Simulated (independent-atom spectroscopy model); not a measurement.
Line intensities are computed for a thin foil, without absorption or detector efficiency. Only a fixed set of main lines is modelled (Kα, Kβ; from Sc Lℓ, Lη, Lα, Lβ1-4,6,15, Lγ1-3; from Gd Mα and Mβ, which are rough), and Siegbahn partners within 80 eV are merged at their weighted mean. Lines under 0.5 % are left out. Conditions: 300 keV beam, spectrum up to 20 keV.

Question: Which composition gives this spectrum?

```
energy (keV)  relative intensity
       1.185                55.1
       1.217                22.0
       3.335                 3.6
       3.606                 1.2
       3.768                95.0
       4.029                43.0
       4.101                17.7
       4.173                0.75
       4.302                12.7
       4.572                 5.8
       4.829                 3.7
       5.362                 4.1
       6.050                 1.2
       6.054               100.0
       6.687                 8.7
       6.713                45.0
       6.832                12.4
       6.867                0.97
       7.102                17.0
       7.790                 7.9
       8.098                 5.1
```

In this model the signal per atom, relative to the largest, is 1.00 for the peak at 6.054, 0.950 for the peak at 3.768.

A. Gd₂Te₃
B. GdTe₂
C. GdTe
D. Gd₂Te

Answer: C. Assignments: 1.185 Gd Mα1,2, 1.217 Gd Mβ, 3.335 Te Lℓ, 3.606 Te Lη, 3.768 Te Lα1,2, 4.029 Te Lβ1, 4.101 Te Lβ3,4, 4.173 Te Lβ6, 4.302 Te Lβ2,15, 4.572 Te Lγ1, 4.829 Te Lγ2,3, 5.362 Gd Lℓ, 6.050 Gd Lη, 6.054 Gd Lα1,2, 6.687 Gd Lβ4, 6.713 Gd Lβ1, 6.832 Gd Lβ3, 6.867 Gd Lβ6, 7.102 Gd Lβ2,15, 7.790 Gd Lγ1, 8.098 Gd Lγ2,3. Intensity over signal per atom gives Gd 100.0/1.00 ≈ 100, Te 95.0/0.950 ≈ 100, in the ratio 1 : 1.
